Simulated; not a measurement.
What DFT gives for NbIr$_{3}$

```
CELL_PARAMETERS angstrom
3.88865 0.00000 0.00000
0.00000 3.88865 0.00000
0.00000 0.00000 3.88865
ATOMIC_POSITIONS crystal
Nb 0.00000 0.00000 0.00000
Ir 0.00000 0.50000 0.50000
Ir 0.50000 0.00000 0.50000
Ir 0.50000 0.50000 0.00000
```

The numbers come from plane-wave PAW DFT: PBE, no spin polarisation, 420 eV, 9×9×9 Γ-centred k points, fermi-dirac occupations (width 0.1 eV). Nothing was relaxed.

Problem. What does the stress say?

Solution. The pressure is 8.5 GPa (compression positive), so with the atoms held at these fractions the cell would first expand.

Problem. Metal or insulator?

Solution. It is a metal, with about 1.5 states/eV a cell as the mean within 0.25 eV of the Fermi level, mostly Ir d (78 %) and Nb d (12 %).

Problem. Which element gives electrons and which takes them?

Solution. Bader charges in e: Nb +1.56, Ir -0.52. In the mean Nb gives up most and Ir takes most.

Problem. What is the formation energy?

Solution. -0.60 eV an atom against the elements' usual phases (free molecules for gases, crystals otherwise, with no correction for O₂ or N₂), so it is bound against them; other compounds may still compete. Relaxing would lower it.

Problem. Describe some of the short contacts.

Solution. Nb–Ir at 2.75 Å: least valence density 0.38 e/Å³ and ELF 0.28 there. Ir–Ir at 2.75 Å: least valence density 0.43 e/Å³ and ELF 0.38 there. These are pseudo-fields; inside the PAW spheres they differ from the all-electron ones.

Origin: a database entry at a rescaled volume.

Timing: the run behind this (4 atoms in its input) took 29 s on one thread (processor not recorded). The program was a development build.
